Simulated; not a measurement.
Si with La replacing Si — gradients around a point defect

Defect: La replacing Si, cell charge -1, 48 atoms; a supercell of Si (space group P6_3/mmc) built from an entry of the Crystallography Open Database (COD), with the ions relaxed around the defect (PBE).

```
La Si
1.0
    11.38440    0.00000    0.00000
    -3.79480    6.57279    0.00000
     0.00000    0.00000   12.70990
La Si
1 47
Cartesian
  -0.9448 0.6620 4.7773
  -1.9880 3.5263 5.1837
  3.6650 -0.1413 5.2056
  1.9480 3.1363 5.2383
  7.4392 0.0632 5.2211
  5.7103 3.2705 5.2239
  0.0296 -0.0193 11.6104
  -1.8581 3.2722 11.5348
  3.8511 -0.0473 11.5965
  1.9698 3.2529 11.5685
  7.6222 -0.0082 11.5226
  5.7404 3.2547 11.5372
  0.1642 -0.1079 1.2695
  -1.8145 3.2381 1.1649
  3.9045 -0.0586 1.2466
  1.9914 3.2439 1.2143
  7.6476 -0.0343 1.1650
  5.7398 3.2506 1.1845
  0.1555 -0.0644 7.4285
  -1.8385 3.2372 7.5459
  3.8346 -0.0280 7.5508
  1.9339 3.2191 7.5817
  7.6902 -0.0095 7.5618
  5.7605 3.2721 7.5691
  0.0178 3.4584 3.9085
  -2.2287 5.7289 4.4337
  3.8640 2.0550 4.4304
  1.8151 5.3562 4.4261
  7.6091 2.2385 4.3386
  4.6754 4.9320 3.9633
  1.9494 1.0482 10.7945
  0.0630 4.3438 10.7489
  5.7143 1.0655 10.7150
  3.8475 4.3651 10.7221
  9.5365 1.0789 10.7334
  7.6320 4.3736 10.7395
  0.0765 2.1349 1.9704
  -1.7283 5.3717 2.1258
  3.8725 2.1425 2.0623
  2.0013 5.4136 2.0781
  7.6564 2.1648 1.9690
  5.7553 5.4537 1.9709
  1.9472 1.0390 8.4299
  0.0530 4.3568 8.3716
  5.7533 1.0639 8.3411
  3.8371 4.3519 8.3435
  9.6497 1.0187 8.3499
  7.6584 4.3741 8.3686
```

Atom numbers follow the list; atoms alike are taken as one site, whose name carries the number of the first.

The defect sits at fractional position (0.9506, 0.1007, 0.3759).

All values are calculated (DFT, PBE, plane waves and PAW, scalar-relativistic, 420 eV cutoff, Γ-centred 2×3×2 k-points, Fermi–Dirac smearing 0.01 eV, cell charge -1), not measured.

V_zz is the principal component of the electric field gradient with the largest magnitude, η = (V_xx − V_yy)/V_zz and C_Q = eQV_zz/h.

Moments used: Q(139La) = 206.0 mb. A dash for C_Q marks nuclei without such a moment.

The last gradient column comes from a run on the pure host: its own cell of 8 atoms at the same lattice, PBE, 10×10×3 k-points, ions relaxed with PBE. Small differences can come from the two k-meshes.

**Question.** What gradients do the nuclei at and around the defect feel?

**Answer.** The run is not spin-polarised.

```tsv
site	atoms alike	distance (Å)	to the next image (Å)	V_zz (10²¹ V/m²)	η	C_Q (MHz)	V_zz (η) in the pure host
La	1	0.00	7.59	-9.26	0.83	-46.1	Si 0.53 (0.00)
Si26	1	2.95	5.24	-4.11	0.37	–	0.62 (0.00)
Si19	1	2.96	6.96	-2.91	0.64	–	0.53 (0.00)
Si2	1	3.08	4.64	-2.13	0.05	–	0.53 (0.00)
Si25	1	3.08	6.14	-2.89	0.14	–	0.62 (0.00)
Si5	1	3.09	7.23	-2.21	0.25	–	0.53 (0.00)
Si30	1	3.14	7.11	-2.28	0.29	–	0.62 (0.00)
Si29	1	3.27	5.11	-0.76	0.65	–	0.62 (0.00)
Si37	1	3.33	7.56	0.79	0.31	–	0.62 (0.00)
Si42	1	3.44	7.26	1.00	0.42	–	0.62 (0.00)
Si47	1	3.68	7.77	-1.45	0.38	–	0.62 (0.00)
Si13	1	3.76	7.29	1.88	0.99	–	0.53 (0.00)
Si9	1	7.63	8.37	0.31	0.93	–	0.53 (0.00)
```

The nearest sites are listed, then the nearest (where missing) and the farthest of each element: 13 of 48 sites, with |V_zz| up to 1.62 on the others.

Against the pure host, among the host's own atoms, the gradient tensor moves most on Si26 at 2.95 Å, by 3.80 along its most changed direction (V_zz from 0.62 to -4.11, now along another axis); on Si9, the farthest listed (7.63 Å), it moves by 0.31. On Si26, Si2, Si25, Si5, Si30, Si29 and Si47 the largest value lies along another axis than in the host, so the two V_zz can't be compared directly. On Si19 the defect's part outweighs the host's, and V_zz turns sign along the same axis.

The impurity has 9 Si at 2.95–3.44 Å; also 4 Si at 3.68–3.89 Å. It stands 1.2 Å off the host's site.

The defect repeats with the cell of 48 atoms, so it feels its images. Si9 lies about as near to a second image as to the first, so V_zz and η there (zeros too) aren't those beside a lone defect. The shape of the repeated cell lowers the symmetry of the defect's site from 3m to 1, so η and the spread among like neighbours partly reflect the cell. The gap on the mesh is only 0.22 eV, so the electronic state itself may be unsound. A uniform background compensates the cell's charge. Without spin–orbit coupling (the program notes it for La) the gradients can shift by some per cent, and by up to a factor of two as the program warns. With a gap of 0.2 eV on this mesh, small gradients can still move by 0.1 × 10²¹ V/m² or more as the k-mesh gets denser. Where η is near 1 the sign of V_zz means little.

Cost: of two timed runs behind this (inputs of 8 to 48 atoms), the shorter took 36 s of wall time and the longer 23 min, on one thread of Arm Neoverse N1 or Intel Xeon Platinum 8488C (Sapphire Rapids). Launch command: `dft run input.yaml --threads 1 --pin off --max-ram 3072MiB --backend cpu --events-out ev --progress --plain --runs-dir out`. The machines were shared, so the times are rough. The program was a development build.
